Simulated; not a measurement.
How much do the gradients of LiNbO3 depend on the method?

Cell: a COD entry whose atoms were relaxed with PBE, the cell held.

Space group R-3:H (No. 148); a = 5.2120, c = 14.3560 Å, γ = 120.00°.

```csv
site,Wyckoff,site symmetry,x,y,z
Li,6c,3.,0.0000,0.0000,0.6435
Nb,6c,3.,0.0000,0.0000,0.8560
O,18f,1,0.3615,0.9841,0.4223
```

One atom of each set is listed; the run and its k-mesh use a cell of 10 atoms with edges of 5.65, 5.65, 5.65 Å.

First run. Level of theory: DFT, PBE, plane waves and PAW, scalar-relativistic, 420 eV cutoff, Γ-centred 7×7×7 k-points, Fermi–Dirac smearing 0.02 eV.

```json
{"site": "Li", "V_zz (10²¹ V/m²)": "0.042", "η": "0.00"}
{"site": "Nb", "V_zz (10²¹ V/m²)": "7.55", "η": "0.00"}
{"site": "O", "V_zz (10²¹ V/m²)": "1.89", "η": "0.74"}
```

Second run. The same atoms and settings, except that the functional is r2SCAN and the cutoff is 500 eV.

Question: What does the second run give?

Answer: 

```tsv
site	V_zz	η	change of V_zz
Li	0.045	0.00	0.00
Nb	7.56	0.00	+0.01
O	1.83	0.71	-0.06
```

The largest change of V_zz is on O, from 1.89 to 1.83. In per cent, |V_zz| changes by 0 on Nb, -3 on O (all sites that start above 0.5).

Without spin–orbit coupling (the program notes it for Nb) the gradients can shift by some per cent, and by up to a factor of two, as the program warns.
For the second run: The largest force is 0.3 eV/Å, so the atoms aren't at the calculated equilibrium and relaxing them would move these values.

Timing: of two timed runs behind this (inputs of 10 atoms), the shorter needed 9.2 s of wall time and the longer 17 s, on 4 threads of Intel Xeon Platinum 8488C (Sapphire Rapids). Launch command: `dft run input.yaml --threads 4 --pin off --max-ram 8192MiB --backend cpu --events-out ev --progress --plain --runs-dir out`. The hosts were shared, so the times are rough. The program was a development build.
